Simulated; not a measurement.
# Sensitivity of the gradients in Mg3V2O8 to the input

Cell: a computed structure from the Materials Project (it need not be an observed phase), taken as it stands.

```cif
data_structure
_symmetry_space_group_name_H-M 'P 1'
_symmetry_Int_Tables_number 1
_cell_length_a 6.4766
_cell_length_b 6.4766
_cell_length_c 8.2933
_cell_angle_alpha 90.000
_cell_angle_beta 90.000
_cell_angle_gamma 124.452
_cell_volume 286.86
loop_
_atom_site_label
_atom_site_type_symbol
_atom_site_fract_x
_atom_site_fract_y
_atom_site_fract_z
_atom_site_occupancy
Mg1 Mg 0.50000 0.50000 0.00000 1
Mg2 Mg 0.00000 0.00000 0.50000 1
Mg3 Mg 0.11384 0.38616 0.75000 1
Mg4 Mg 0.38616 0.11384 0.25000 1
Mg5 Mg 0.61384 0.88616 0.75000 1
Mg6 Mg 0.88616 0.61384 0.25000 1
V7 V 0.12027 0.87973 0.88022 1
V8 V 0.87973 0.12027 0.11978 1
V9 V 0.37973 0.62027 0.38022 1
V10 V 0.62027 0.37973 0.61978 1
O11 O 0.84769 0.61228 0.50047 1
O12 O 0.61228 0.84769 0.49953 1
O13 O 0.65231 0.88772 0.00047 1
O14 O 0.88772 0.65231 0.99953 1
O15 O 0.15231 0.38772 0.49953 1
O16 O 0.38772 0.15231 0.50047 1
O17 O 0.34769 0.11228 0.99953 1
O18 O 0.11228 0.34769 0.00047 1
O19 O 0.99737 0.00263 0.74596 1
O20 O 0.00263 0.99737 0.25404 1
O21 O 0.24842 0.75158 0.77291 1
O22 O 0.75158 0.24842 0.22709 1
O23 O 0.25158 0.74842 0.27291 1
O24 O 0.74842 0.25158 0.72709 1
O25 O 0.49737 0.50263 0.75404 1
O26 O 0.50263 0.49737 0.24596 1
```

Atom numbers follow the list; atoms alike are taken as one site, whose name carries the number of the first.

Reference run. Level of theory: DFT, PBE, plane waves and PAW, scalar-relativistic, 420 eV cutoff, Γ-centred 4×4×3 k-points, Fermi–Dirac smearing 0.02 eV.

**Question.** The input is changed as follows: `hamiltonian.hubbard`: not typed → {sites: [{species: V, l: d, u_eff: 8.0}], double_counting: fll}; `scf.mixing.preconditioner`: not typed → resta. What happens to V_zz (10²¹ V/m²) and η?

**Answer.** 

```json
{"site": "Mg1", "atom": "1", "V_zz reference": "1.39", "η reference": "0.66", "V_zz changed": "1.42", "η changed": "0.59"}
{"site": "Mg3", "atom": "3", "V_zz reference": "0.25", "η reference": "0.83", "V_zz changed": "0.23", "η changed": "0.84"}
{"site": "V", "atom": "7", "V_zz reference": "-0.95", "η reference": "0.87", "V_zz changed": "1.49", "η changed": "0.87"}
{"site": "O11", "atom": "11", "V_zz reference": "2.82", "η reference": "0.56", "V_zz changed": "4.16", "η changed": "0.34"}
{"site": "O19", "atom": "19", "V_zz reference": "3.89", "η reference": "0.24", "V_zz changed": "4.62", "η changed": "0.17"}
{"site": "O21", "atom": "21", "V_zz reference": "2.97", "η reference": "0.23", "V_zz changed": "4.05", "η changed": "0.06"}
```

The largest change of V_zz along a kept axis is on O11, from 2.82 to 4.16. In per cent, |V_zz| changes by +2 on Mg, +19 to +47 on O (all sites that start above 0.5, bar those whose gradient vanishes or changes sign or whose main axis turns by over 40°). Where |V_zz| stays above 0.1 and the axes keep their order, η moves most on O11, from 0.56 to 0.34. On V the largest principal value lies along another axis in the second run, so the two V_zz can't be compared directly. SCF iterations: 9 and 12.

Timing: of two timed runs behind this (inputs of 26 atoms), the shorter needed 68 s of wall time and the longer 85 s, on one thread of Arm Neoverse V1. Launch command: `dft run input.yaml --threads 1 --pin off --max-ram 2560MiB --backend cpu --events-out ev --progress --plain --runs-dir out`. The hosts were shared, and the program was a development build.
